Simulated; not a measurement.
# ZrO2 (P4_2/nmc): further runs

The runs below take ZrO2 through single point, equation of state, with RPBE+D4.

All numbers are computed with an electronic-structure code; they aren't measurements. Logs are shortened: lines on timing, memory, paths and dates and some standing lists are left out, and cuts for length are marked.

## 1. The structure

It takes space group P4_2/nmc (No. 137, tetragonal). The conventional cell has a = 3.596 Å, b = 3.596 Å, c = 5.177 Å, α = 90.00°, β = 90.00°, γ = 90.00°. Zr (site symmetry -4m2) has 8 O at 2.08 to 2.37 Å as nearest neighbours. O (site symmetry 2mm) has 4 Zr at 2.08 to 2.37 Å as nearest neighbours.

## 2. Single point, RPBE+D4, 10.49 Å³/atom (volume scaled by 0.94)

File input.yaml:

```yaml
crystal:
  lattice:
    - [3.5226896056, 0.0, 0.0]
    - [0.0, 3.5226896056, 0.0]
    - [0.0, 0.0, 5.0713172848]
  atoms:
    - { symbol: Zr, position: [0.5, 0.5, 0.5] }
    - { symbol: Zr, position: [0.0, 0.0, 0.0] }
    - { symbol: O, position: [0.5, 0.0, 0.797] }
    - { symbol: O, position: [0.5, 0.0, 0.297] }
    - { symbol: O, position: [0.0, 0.5, 0.703] }
    - { symbol: O, position: [0.0, 0.5, 0.203] }
hamiltonian:
  xc: rpbe
  pseudopotentials: { kind: paw }
  dispersion: d4
kpoints:
  mp_grid: { grid: [7, 7, 5] }
scf:
  occupations: { method: fermi_dirac, width: 0.05 }
output:
  forces: true
  stress: true
  eigenvalues: true
```

Potentials or basis: built-in PAW.

Command:

```bash
> dft run input.yaml --threads 2 --pin off --max-ram 5120MiB --backend cpu --events-out ev --progress --plain --runs-dir out
```

The log of the run:

```text
Warning: RAYON_NUM_THREADS=2 ignored (pool sized by the plan → 2); use --threads N
Engine: dft, x86_64-unknown-linux-gnu
Pseudopotentials: kind: paw
Pseudopotential: Zr, paw, valence charge 12, recommended cutoff 420 eV (normal), Zr.paw
Pseudopotential: O, paw, valence charge 6, recommended cutoff 420 eV (normal), O.paw
Functional definition: RPBE
  parameter kappa = 0.804
  parameter beta = 0.06672455060314922
  exchange = rpbe_x(kappa = kappa, mu = beta*pi^2/3)
  correlation = pbe_c(beta = beta)
Crystal: 6 atoms, lattice volume = 62.932 Å³
Basis set: ecut = 420 eV, 1245 PW (Γ), exchange–correlation on 48×48×72 points (8 copies of the dense FFT grid, shifted against one another)
Bands: 30, of which v1, the nominal top of the filled ones, is band 24 counted from 1 (23 counted from 0)
Symmetry: 16 space group operations
Space group: P42/nmc (ITA 137), of the structure as read, at distance tolerance 4.0e-5 Å
k-points: 30 of 245
Non-local potential: Zr, projectors of the file, l = 0: 3, l = 1: 2, l = 2: 2, l = 3: 2
Non-local potential: O, projectors of the file, l = 0: 2, l = 1: 2, l = 2: 1
PAW form: soft (Blöchl's): semilocal exchange-correlation on the pseudo side does not see the compensation charge
PAW frozen core: Zr, regenerated for the run's functional, and the local potential with it (the file was generated under x = pbe(κ = 0.804, μ = 0.2195149727645171), c = pbe(β = 0.06672455060314922))
PAW frozen core: O, regenerated for the run's functional, and the local potential with it (the file was generated under x = pbe(κ = 0.804, μ = 0.2195149727645171), c = pbe(β = 0.06672455060314922))
PAW one-centre angular grid: Zr, 590 points (default); XC on 64 Gauss nodes
PAW one-centre angular grid: O, 110 points (default); XC on 64 Gauss nodes
Initial density: superposition of atomic densities (neutral atoms: chi_scale 0, normalization atom), corrected by the library's trained network
Initial wavefunctions: pseudopotential atomic-orbital guess
Functional: x = rpbe, c = pbe(β = 0.06672455060314922)
SCF iter   1: F=—  HF=-10670.466775 eV  |F-HF|=—  |Δ(HF+E_count)|=         —  Δρ=4.68e-3  dr2=6.92e-3  ethr=1.77e-3  ⟨swp⟩=5.4  Hψ=3760  notcnv=0
preconditioner: auto → Resta (q_TF=auto, 2.608 Å⁻¹)  ε∞=4.2  [insulator: Δε(μ)=4.259 eV  Ē_g=17.236 eV  σ=0.050 eV  W_gap=1.00  n_scr=20 (ndim 8)  ℏωp=31.0 eV  f_vac=0.014  D(μ)=0.00/eV (n_scr^D=0)  ε∞_Penn≈4.2]
SCF iter   2: F=—  HF=-10670.466869 eV  |F-HF|=—  |Δ(HF+E_count)|=   9.34e-5  Δρ=2.50e-3  dr2=1.45e-3  ethr=1.44e-5  ⟨swp⟩=2.5  Hψ=1816  notcnv=0
SCF iter   3: F=—  HF=-10670.467428 eV  |F-HF|=—  |Δ(HF+E_count)|=   5.59e-4  Δρ=9.05e-4  dr2=4.60e-4  ethr=3.01e-6  ⟨swp⟩=2.5  Hψ=1297  notcnv=0
automatic band count: iteration 3 solves 29 bands in place of 30: the levels show a gap, and the empty bands left out lie too high to hold charge; the band table lists the bands solved (type scf.n_extra_bands for more)
SCF iter   4: F=—  HF=-10670.467466 eV  |F-HF|=—  |Δ(HF+E_count)|=   3.81e-5  Δρ=1.95e-4  dr2=2.29e-5  ethr=9.59e-7  ⟨swp⟩=2.0  Hψ=1280  notcnv=0
SCF iter   5: F=—  HF=-10670.467394 eV  |F-HF|=—  |Δ(HF+E_count)|=   7.20e-5  Δρ=4.00e-5  dr2=7.94e-7  ethr=4.77e-8  ⟨swp⟩=2.0  Hψ=1344  notcnv=0
SCF iter   6: F=-10670.467397 eV  HF=-10670.467397 eV  |F-HF|=1.51e-7  |Δ(HF+E_count)|=   2.71e-6  Δρ=9.43e-6  dr2=4.35e-8  ethr=2.08e-10  ⟨swp⟩=7.9  Hψ=3921  notcnv=0
SCF 1 converged in 6 iterations: F = -10670.467397 eV  dr2 = 4.35e-8
SCF converged after 6 iterations
Free energy (F): -10670.467397 eV
Harris-Foulkes:  -10670.467397 eV  (|F-HF|=1.51e-7)
Internal energy: -10670.467397 eV  (E = F + TS)
E sigma→0 (E₀):  -10670.467397 eV
Fermi energy:    14.655819 eV
--- Per-component energies (eV) ---
  E_band       = -82.879884
  E_kinetic    = 1390.899669
  E_local      = -2230.337644  (includes V_loc(G=0)·N_el)
  E_nonlocal   = 338.248399
  E_hartree    = 743.652130
  E_xc         = -629.441626
  E_vxc        = -771.226916  (∫ρ·V_xc dr)
  E_paw        = -6557.559952  (= ΣΔE_a)
  E_vpaw       = -297.777192  (= ΣTr[D̂ρ^β])
  E_aug_tail   = 0.009886  (compensation charges beyond the density's cutoff)
  E_ewald      = -3722.868640
  E_disp       = -2.830758  (pairwise vdW)
  E_core_change = -0.238860  (= ΣΔE_core)
  E_smearing   = -0.000000  (= −TS)
  E_closure    = -0.000000  (closes the sum)
  Σ components = -10670.467397   (vs F -10670.467397, Δ=0.00e0)
--- Forces (eV/Å), atoms counted from 1 ---
  atom   1  Zr     0.00000000     0.00000000     0.00000000
  atom   2  Zr     0.00000000     0.00000000    -0.00000000
  atom   3  O      0.00000000     0.00000000    -0.19167670
  atom   4  O      0.00000000     0.00000000    -0.19167670
  atom   5  O      0.00000000     0.00000000     0.19167670
  atom   6  O      0.00000000     0.00000000     0.19167670
  max |Σ_I F_I| component: 2.78e-17 eV/Å
--- Stress (GPa, compression-positive) ---
       18.160085       0.000000       0.000000
        0.000000      18.160085       0.000000
        0.000000       0.000000      17.809758
  P = ⅓ Tr σ = 18.0433 GPa (180.433 kbar)
--- Band table (eV; the first three rows and the last of 30) ---
  k-point 0: bands = ["-34.7131", "-34.6358", "-13.5070", "-12.7947", "-12.7947", "-12.6200", "-12.5936", "-12.5936", "-5.4893", "-4.2158", "-3.2441", "-3.0937", "7.1657", "7.4462", "7.6019", "7.6019", "9.9314", "9.9314", "11.1364", "11.1364", "11.8557", "12.2977", "12.2977", "12.3366", "16.7007", "17.3307", "17.9133", "18.0923", "19.6168"]
  k-point 1: bands = ["-34.7058", "-34.6432", "-13.4348", "-12.7759", "-12.7759", "-12.7207", "-12.6131", "-12.6131", "-5.2823", "-4.1215", "-3.4894", "-3.2046", "7.5107", "7.7309", "7.7309", "7.8504", "9.4494", "9.4494", "11.1995", "11.5338", "11.5338", "11.7331", "12.3320", "12.3320", "16.8122", "17.4981", "17.9315", "17.9880", "20.1359"]
  k-point 2: bands = ["-34.6865", "-34.6626", "-13.2355", "-12.9648", "-12.7265", "-12.7265", "-12.6635", "-12.6635", "-4.7437", "-4.0682", "-3.8613", "-3.5103", "8.1085", "8.1085", "8.4711", "8.7197", "8.7197", "8.9259", "9.8293", "10.3692", "11.9601", "11.9601", "12.3864", "12.3864", "17.1213", "17.5449", "17.8603", "18.0681", "21.1628"]
  k-point 29: bands = ["-34.6308", "-34.6296", "-13.3558", "-13.3372", "-13.1784", "-13.1415", "-12.7894", "-12.7894", "-3.6629", "-3.6301", "-3.4163", "-3.3604", "7.7781", "7.8444", "8.6514", "8.7503", "9.9420", "10.1861", "10.4542", "10.8016", "11.3129", "11.3429", "12.2369", "12.3069", "17.9213", "17.9418", "18.2821", "18.2887", "19.5184"]
```

It took 2 s on 2 threads of AMD EPYC 7R43 (Zen 3), shared host; peak memory 0.4 GiB.

Results:

| Quantity | Value |
| --- | --- |
| Free energy | -10670.4674 eV |
| Pressure | 18.0 GPa |
| Largest force | 0.192 eV/Å |
| Band gap on the k mesh | 4.23 eV, indirect (least direct gap 4.36 eV) |

Caveat: odd divisions of the mesh miss points on the zone boundary, where band edges often lie, so the gap on the mesh can be too wide; the pressure holds a Pulay correction of +0.7 GPa for the finite cutoff; the PAW data sets come from PBE, with cores solved anew for the run's functional, which leaves a small shift of forces and pressure.

## 3. Single point, RPBE+D4, 10.71 Å³/atom (volume scaled by 0.96)

input.yaml, as its differences from that of step 2:

```diff
@@ -2,5 +2,5 @@
   lattice:
-    - [3.5226896056, 0.0, 0.0]
-    - [0.0, 3.5226896056, 0.0]
-    - [0.0, 0.0, 5.0713172848]
+    - [3.5474980962, 0.0, 0.0]
+    - [0.0, 3.5474980962, 0.0]
+    - [0.0, 0.0, 5.1070319635]
   atoms:
@@ -24 +24,5 @@
   eigenvalues: true
+  write_density: true
+  write_potential: true
+  elf: true
+  volumetric_format: npy
```

Potentials or basis: built-in PAW.

Command:

```bash
> dft run input.yaml --threads 2 --pin off --max-ram 5120MiB --backend cpu --events-out ev --progress --plain --runs-dir out
```

Wall time 2.4 s (2 threads of AMD EPYC 7R43 (Zen 3), shared host); peak memory 0.41 GiB.

Results (log left out):

```yaml
Free_energy: -10670.5929 eV
Pressure: 12.0 GPa
Largest_force: 0.085 eV/Å
Band_gap_on_the_k_mesh: 4.17 eV, indirect (least direct gap 4.30 eV)
```

Caveat: odd divisions of the mesh miss points on the zone boundary, where band edges often lie, so the gap on the mesh can be too wide; the pressure holds a Pulay correction of +0.7 GPa for the finite cutoff; the PAW data sets come from PBE, with cores solved anew for the run's functional, which leaves a small shift of forces and pressure.

## 4. Single point, RPBE+D4, 10.93 Å³/atom (volume scaled by 0.98)

input.yaml, as its differences from that of step 3:

```diff
@@ -2,5 +2,5 @@
   lattice:
-    - [3.5474980962, 0.0, 0.0]
-    - [0.0, 3.5474980962, 0.0]
-    - [0.0, 0.0, 5.1070319635]
+    - [3.5719643735, 0.0, 0.0]
+    - [0.0, 3.5719643735, 0.0]
+    - [0.0, 0.0, 5.1422539866]
   atoms:
```

Command:

```bash
> dft run input.yaml --threads 2 --pin off --max-ram 5120MiB --backend cpu --events-out ev --progress --plain --runs-dir out
```

It took 2.5 s on 2 threads of AMD EPYC 7R43 (Zen 3), shared host; peak memory 0.39 GiB.

The run converged. Its results:

| Item | Value |
| --- | --- |
| Free energy | -10670.6702 eV |
| Pressure | 6.6 GPa |
| Largest force | 0.015 eV/Å |
| Band gap on the k mesh | 4.12 eV, indirect (least direct gap 4.23 eV) |

Caveat: odd divisions of the mesh miss points on the zone boundary, where band edges often lie, so the gap on the mesh can be too wide; the pressure holds a Pulay correction of +0.7 GPa for the finite cutoff; the PAW data sets come from PBE, with cores solved anew for the run's functional, which leaves a small shift of forces and pressure.

## 5. Single point, RPBE+D4, 11.16 Å³/atom

input.yaml, as its differences from that of step 4:

```diff
@@ -2,5 +2,5 @@
   lattice:
-    - [3.5719643735, 0.0, 0.0]
-    - [0.0, 3.5719643735, 0.0]
-    - [0.0, 0.0, 5.1422539866]
+    - [3.5961, 0.0, 0.0]
+    - [0.0, 3.5961, 0.0]
+    - [0.0, 0.0, 5.177]
   atoms:
```

Command:

```bash
> dft run input.yaml --threads 2 --pin off --max-ram 5120MiB --backend cpu --events-out ev --progress --plain --runs-dir out
```

Run time: 2.5 s. Hardware: 2 threads of AMD EPYC 7R43 (Zen 3), shared host; peak memory 0.42 GiB.

The run converged. Its results:

```yaml
Free_energy: -10670.7045 eV
Pressure: 1.7 GPa
Largest_force: 0.108 eV/Å
Band_gap_on_the_k_mesh: 4.06 eV, indirect (least direct gap 4.17 eV)
```

Caveat: odd divisions of the mesh miss points on the zone boundary, where band edges often lie, so the gap on the mesh can be too wide; the pressure holds a Pulay correction of +0.7 GPa for the finite cutoff; the PAW data sets come from PBE, with cores solved anew for the run's functional, which leaves a small shift of forces and pressure.

## 6. Single point, RPBE+D4, 11.38 Å³/atom (volume scaled by 1.02)

input.yaml, as its differences from that of step 5:

```diff
@@ -2,5 +2,5 @@
   lattice:
-    - [3.5961, 0.0, 0.0]
-    - [0.0, 3.5961, 0.0]
-    - [0.0, 0.0, 5.177]
+    - [3.6199159258, 0.0, 0.0]
+    - [0.0, 3.6199159258, 0.0]
+    - [0.0, 0.0, 5.2112857674]
   atoms:
```

Potentials or basis: built-in PAW.

Command:

```bash
> dft run input.yaml --threads 2 --pin off --max-ram 5120MiB --backend cpu --events-out ev --progress --plain --runs-dir out
```

Wall time 2.7 s (2 threads of AMD EPYC 7R43 (Zen 3), shared host); peak memory 0.39 GiB.

Results (log left out):

```yaml
Free_energy: -10670.6998 eV
Pressure: -2.7 GPa
Largest_force: 0.195 eV/Å
Band_gap_on_the_k_mesh: 4.00 eV, indirect (least direct gap 4.09 eV)
```

Caveat: odd divisions of the mesh miss points on the zone boundary, where band edges often lie, so the gap on the mesh can be too wide; the pressure holds a Pulay correction of +0.6 GPa for the finite cutoff; the PAW data sets come from PBE, with cores solved anew for the run's functional, which leaves a small shift of forces and pressure.

## 7. Single point, RPBE+D4, 11.60 Å³/atom (volume scaled by 1.04)

input.yaml, as its differences from that of step 6:

```diff
@@ -2,5 +2,5 @@
   lattice:
-    - [3.6199159258, 0.0, 0.0]
-    - [0.0, 3.6199159258, 0.0]
-    - [0.0, 0.0, 5.2112857674]
+    - [3.6434225321, 0.0, 0.0]
+    - [0.0, 3.6434225321, 0.0]
+    - [0.0, 0.0, 5.2451262336]
   atoms:
@@ -24,5 +24 @@
   eigenvalues: true
-  write_density: true
-  write_potential: true
-  elf: true
-  volumetric_format: npy
```

Command:

```bash
> dft run input.yaml --threads 2 --pin off --max-ram 5120MiB --backend cpu --events-out ev --progress --plain --runs-dir out
```

It took 1.9 s on 2 threads of AMD EPYC 7R43 (Zen 3), shared host; peak memory 0.42 GiB.

The run converged. Its results:

- Free energy: -10670.6599 eV
- Pressure: -6.7 GPa
- Largest force: 0.275 eV/Å
- Band gap on the k mesh: 3.94 eV, indirect (least direct gap 4.02 eV)

Caveat: odd divisions of the mesh miss points on the zone boundary, where band edges often lie, so the gap on the mesh can be too wide; the pressure holds a Pulay correction of +0.6 GPa for the finite cutoff; the PAW data sets come from PBE, with cores solved anew for the run's functional, which leaves a small shift of forces and pressure.

## 8. Single point, RPBE+D4, 11.83 Å³/atom (volume scaled by 1.06)

input.yaml, as its differences from that of step 7:

```diff
@@ -2,5 +2,5 @@
   lattice:
-    - [3.6434225321, 0.0, 0.0]
-    - [0.0, 3.6434225321, 0.0]
-    - [0.0, 0.0, 5.2451262336]
+    - [3.6666296707, 0.0, 0.0]
+    - [0.0, 3.6666296707, 0.0]
+    - [0.0, 0.0, 5.2785355817]
   atoms:
```

Command:

```bash
> dft run input.yaml --threads 2 --pin off --max-ram 5120MiB --backend cpu --events-out ev --progress --plain --runs-dir out
```

Run time: 2.1 s. Hardware: 2 threads of AMD EPYC 7R43 (Zen 3), shared host; peak memory 0.4 GiB.

The run converged. Its results:

```yaml
Free_energy: -10670.5880 eV
Pressure: -10.4 GPa
Largest_force: 0.351 eV/Å
Band_gap_on_the_k_mesh: 3.87 eV, indirect (least direct gap 3.94 eV)
```

Caveat: odd divisions of the mesh miss points on the zone boundary, where band edges often lie, so the gap on the mesh can be too wide; the pressure holds a Pulay correction of +0.6 GPa for the finite cutoff; the PAW data sets come from PBE, with cores solved anew for the run's functional, which leaves a small shift of forces and pressure.

## 9. Equation of state, RPBE+D4

Potentials or basis: built-in PAW.

No new run: the results of the series are fitted here.

What came out:

```
Equilibrium volume                        : 11.24 Å³/atom
Bulk modulus at fixed shape and positions : 226 GPa
Pressure derivative of the bulk modulus   : 4.1
```

Energy against volume, from the lowest point:
```
volume (Å³/atom)  energy (meV/atom)
          10.489              39.52
          10.712              18.59
          10.935               5.72
          11.158               0.00
          11.381               0.79
          11.604               7.42
          11.828              19.41
```

Caveat: the potentials were made for another functional, which shifts forces and pressure; the cell was scaled at fixed shape and fractional positions, which overstates the stiffness of a crystal with free parameters, most of all of layers and chains.
